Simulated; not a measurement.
## Levels at Γ against strain in Ba2HN

```yaml
crystal:
  lattice:
    - [2.01300, 1.16221, 6.83100]
    - [-2.01300, 1.16221, 6.83100]
    - [0.00000, -2.32441, 6.83100]
  atoms:
    - { symbol: Ba, position: [0.24004, 0.24004, 0.24004] }
    - { symbol: Ba, position: [0.75996, 0.75996, 0.75996] }
    - { symbol: H, position: [0.00000, 0.00000, 0.00000] }
    - { symbol: N, position: [0.50000, 0.50000, 0.50000] }
```

Atoms are numbered in the order listed.

Structure: COD 4030485, as refined from experiment and not relaxed.

Spin–orbit coupling is left out, though it moves levels of the heavy atoms by tenths of an eV or more.

Method: DFT, PBEsol, all-electron LAPW, scalar-relativistic.

Sampling and basis: a Γ-centred 9×9×9 k mesh, Fermi–Dirac smearing of 0.01 eV, basis error target 1 meV/atom, no spin polarisation.

The cell is scaled evenly. Fractional coordinates are held (clamped ions).

The valence-band top of this crystal doesn't lie at Γ but 0.71 eV above the top filled level there.

Only quantities that a quadratic follows smoothly over the whole series are listed; rougher ones are left out.

```csv
ln(V/Vcell),direct gap at Γ (eV),smallest gap on mesh and path (eV)
-0.0619,4.002,0.861
-0.0202,3.845,0.956
-0.0101,3.807,0.977
0.0000,3.770,0.997
0.0100,3.734,1.016
0.0198,3.698,1.034
0.0392,3.628,1.068
0.0583,3.560,1.098
```

(1) Fit the series and give the slopes at zero strain.

(2) One run, at ln(V/Vcell) = -0.0408, is withheld. Predict its row.

Results:

(1) Least-squares fits y = p0 + p1 x + p2 x² to the rows give direct gap at Γ (eV): p1 = -3.67, p2 = 1.2; smallest gap on mesh and path (eV): p1 = 1.96, p2 = -3.9. So dEg/dln V = -3.7 eV for the direct gap at Γ, which isn't the fundamental gap here: that one has dEg/dln V = 2.0 eV. Semilocal gaps are too small, but their slopes carry over better.

(2) The fits give 3.922, 0.911; the run gave 3.922, 0.911.

Timing: 9 timed runs behind this (inputs of 4 atoms) needed 81 s to 2 min of wall time each (median 92 s), on one thread of AMD EPYC 7R43 (Zen 3) or Arm Neoverse V1. Launch command: `dft run input.yaml --threads 1 --pin off --max-ram 4096MiB --backend cpu --events-out ev --progress --plain --runs-dir out`. The hosts were shared, and the program was a development build.
